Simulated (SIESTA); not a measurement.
MnPd:

```
Pd Mn
1.0
     3.11013    0.00000    0.00000
     0.00000    3.11013    0.00000
     0.00000    0.00000    3.11013
Pd Mn
1 1
Direct
  0.50000 0.50000 0.50000
  0.00000 0.00000 0.00000
```

The cell comes from a database or a generator and needn't be the stable form of this composition.

Base run:

- Program: SIESTA 5.4.2
- Functional: PBE
- Potentials or basis: PseudoDojo 0.4 standard (PBE files)
- Basis: DZP (energy shift 0.003 Ry; two zetas on semicore shells)
- Grid cutoff: 800 Ry
- Energy shift: 0.003 Ry
- k mesh: 9 × 9 × 9
- Occupations: fermi-dirac, width 0.05 eV
- Spin: collinear spin, ferromagnetic start
- Starting moments: [0.0, 4.0] μB
- Fixed moment: 1 μB

Its results: pressure -14.2 GPa; site moments Pd -0.09; Mn +1.09 μB.

Problem. The run is repeated on the same cell with these changes: fixed moment from 1 μB to 4 μB. What comes out?

Solution. Pressure 0.8 GPa; site moments Pd -0.03; Mn +4.03 μB.

Caveats: short orbitals over semicore shells can move pressures by several GPa; the basis of atomic orbitals isn't converged, which shifts pressures, moduli and gaps; the total moment is fixed, so each spin has its own Fermi level; the moment is held away from its start (some runs).

Timing: of two timed runs behind this (PBE single point; inputs of 2 atoms), the shorter took 5.2 min of wall time and the longer 9 min, on one thread of AMD EPYC 7R43 (Zen 3). The hosts were shared with other jobs.
